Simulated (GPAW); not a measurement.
Input of a GPAW 26.7.0 run:

File run.py:

```python
from ase import Atoms
from ase.eos import EquationOfState
from ase.io import Trajectory
from ase.units import GPa
from ase.parallel import parprint
from gpaw import GPAW, PW, setup_paths

setup_paths.insert(0, '.')

atoms = Atoms(['Bi', 'Bi', 'Br', 'Br', 'O', 'O'],
              cell=[[3.916, 0.0, 0.0],
                    [0.0, 3.916, 0.0],
                    [0.0, 0.0, 8.077]],
              scaled_positions=[[0.5, 0.0, 0.846],
                                [0.0, 0.5, 0.154],
                                [0.5, 0.0, 0.347],
                                [0.0, 0.5, 0.653],
                                [0.5, 0.5, 0.0],
                                [0.0, 0.0, 0.0]],
              pbc=True)

traj = Trajectory('eos.traj', 'w')
volumes, energies = [], []
for x in [0.94, 0.96, 0.98, 1.0, 1.02, 1.04, 1.06]:
    a = atoms.copy()
    a.set_cell(atoms.cell * x**(1 / 3), scale_atoms=True)
    calc = GPAW(mode=PW(800),
                xc='PBEsol',
                kpts={'size': (7, 7, 4), 'gamma': True},
                occupations={'name': 'fermi-dirac', 'width': 0.05},
                nbands=45,
                convergence={'density': 1e-05, 'energy': 1e-05},
                maxiter=150,
                txt=f'eos-{x:.2f}.txt')
    a.calc = calc
    energies.append(a.get_potential_energy(force_consistent=True))
    volumes.append(a.get_volume())
    p = -a.get_stress()[:3].mean() / GPa
    calc.write(f'eos-{x:.2f}.gpw')
    traj.write(a)
    parprint(f'{x:.2f} {volumes[-1]:10.4f} A^3 {energies[-1]:14.6f} eV {p:9.3f} GPa', flush=True)

v0, e0, B = EquationOfState(volumes, energies, eos='birchmurnaghan').fit()
parprint(f'V0 = {v0:.4f} A^3, E0 = {e0:.6f} eV, B0 = {B / GPa:.2f} GPa')
```

Potentials or basis: PAW data sets generated in the run's folder for this functional, pw.

The run is started by

```console
$ gpaw-setup -f PBEsol Bi Br O
$ OMP_NUM_THREADS=1 mpirun -n 4 gpaw python run.py
```

Question: What does it give for the pressure derivative of the bulk modulus?

Answer: 4.6.

Question: Estimate the bulk modulus at fixed shape and positions.

Answer: 90 GPa.

Question: Estimate the equilibrium volume.

Answer: 20.60 Å³/atom.

Energy against volume, from the lowest point:
```
volume (Å³/atom)  energy (meV/atom)
          19.405              21.85
          19.818               9.03
          20.231               1.94
          20.644               0.00
          21.056               2.66
          21.469               9.43
          21.882              19.87
```

Caveat: the cell was scaled at fixed shape and fractional positions, which overstates the stiffness of a crystal with free parameters, most of all of layers and chains.

Time and hardware: a run of the PBEsol equation of state behind this (6 atoms in its input) needed 5.3 min on 4 MPI ranks of Arm Neoverse V2. The host was shared with other jobs, which can slow a run.
